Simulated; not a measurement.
**Lu on a Si site in SiC**

Level of theory: PBE, collinear spin where a state has unpaired electrons to hold, scalar-relativistic; plane waves to 420 eV (PAW set soft_2), k-mesh 2×2×2 shifted by half a step.

The relaxed host crystal (Kohn–Sham gap 1.37 eV over the whole zone):

```cif
data_structure
_symmetry_space_group_name_H-M 'P 1'
_symmetry_Int_Tables_number 1
_cell_length_a 3.0969
_cell_length_b 3.0969
_cell_length_c 3.0969
_cell_angle_alpha 60.000
_cell_angle_beta 60.000
_cell_angle_gamma 60.000
_cell_volume 21.00
loop_
_atom_site_label
_atom_site_type_symbol
_atom_site_fract_x
_atom_site_fract_y
_atom_site_fract_z
_atom_site_occupancy
Si1 Si 0.25000 0.25000 0.25000 1
C1 C 0.00000 0.00000 0.00000 1
```

Supercell of 32 atoms, rows of the matrix [[1,1,-3],[-3,1,1],[1,1,1]] times the cell vectors; Lu on a Si site at (0.250, 0.250, 0.250) in fractions of the cell above. Atoms are relaxed at the host's cell; charged cells sit in a uniform background.

The defect was relaxed in the charges 0, -1. Distances from the Lu atom (Å), by shell of the perfect crystal:

| shell | perfect crystal | state A | state B |
| --- | --- | --- | --- |
| 4 C | 1.90 | 2.16 | 2.18 |

| state | moment of the cell (μB) | moment on Lu (μB) | 4f electrons on Lu | gap of the cell on the mesh (eV) | carriers |
| --- | --- | --- | --- | --- | --- |
| A | 0.00 | 0.00 | – | 1.98 | none in the bands |
| B | 1.00 | 0.05 | 14.0 | 0.00 | level in the gap, partly filled |

On this mesh the host's own supercell has a gap of 2.69 eV.

**Question.** Which state has which charge?

**Answer.** A has charge -1; B has charge 0.

At charge 0 a level in the gap is left partly filled; a distortion or another spin state could split it and lower the energy.

Formation energy of the neutral defect: 3.79 eV, taking atoms from and to the elements' standard states (no corrections for gases), so it belongs to those chemical potentials alone.

Relaxed cell at charge -1:

```
SiC Lu_Si charge -1
1.0
    -4.3797   -4.3797    4.3797
     4.3797   -4.3797   -4.3797
     4.3797    4.3797    4.3797
Lu Si C
1 15 16
Direct
  0.2500 0.7500 0.2500
  0.9946 0.7500 0.4998
  0.4998 0.4946 0.2500
  0.2500 0.4946 0.4998
  0.0002 0.5002 0.7447
  0.7500 0.7500 0.7500
  0.4998 0.7500 0.9946
  0.9946 0.9998 0.2500
  0.7500 0.2500 0.2500
  0.5054 0.2553 0.5054
  0.2500 0.2500 0.7500
  0.0002 0.2447 0.0002
  0.7447 0.5002 0.0002
  0.7553 0.0054 0.5054
  0.5054 0.0054 0.7553
  0.2500 0.9998 0.9946
  0.2500 0.4651 0.2500
  0.9976 0.4976 0.4944
  0.5024 0.2468 0.2500
  0.2500 0.2468 0.5024
  0.0056 0.2532 0.7532
  0.7532 0.5056 0.7532
  0.4944 0.4976 0.9976
  0.9651 0.7500 0.2500
  0.7468 0.0024 0.2500
  0.5349 0.0349 0.5349
  0.2500 0.0024 0.7468
  0.9976 0.9944 0.9976
  0.7532 0.2532 0.0056
  0.7468 0.7500 0.5024
  0.5024 0.7500 0.7468
  0.2500 0.7500 0.9651
```

Caveats: semilocal functionals make gaps too small, which shifts levels too; small supercell, so energies and levels can be off by tenths of an eV; the atoms kept the symmetry of the start, so a distorted state could lie lower.

Lutetium behaves here as a trivalent ion on a tetravalent site, which makes it a single acceptor. In the neutral state the 4f shell is full, and only 0.05 of the cell's 1.00 μB lies on Lu. The hole therefore belongs mainly to the surroundings, probably to C 2p-derived states of t2 character on the neighbouring carbons, and not to a change in the 4f shell. One further electron fills this level and removes the moment.

The Lu–C distances of 2.16 and 2.18 Å, against 1.90 Å in the perfect crystal, reflect the much larger size of Lu compared with Si. The stiff SiC lattice yields only in part, so the bonds probably remain compressed. The slight contraction on charging suggests stronger attraction between Lu and the more electron-rich carbons, a small effect beside the size mismatch.

The results support acceptor character, but without a formation energy for the negative charge they don't establish how deep the acceptor level lies.

Timing: 6 of the runs behind this took 0.74 to 22 s of wall time each (median 2.2 s), on 8 threads of Arm Neoverse V1. For example: PBE cell relaxation (2 atoms), 1.4 s; PBE single point (32 atoms), 1.6 s; PBE phonon run, 2.9 s; PBE relaxation (2 runs, 32 atoms), 9.2 to 22 s each. Launch command: `dft run input.yaml --threads 8 --pin off --max-ram 16384MiB --backend cpu --events-out ev --progress --plain --runs-dir out`. Each time covers all that its run computed. The machines were shared, and the program was a development build.
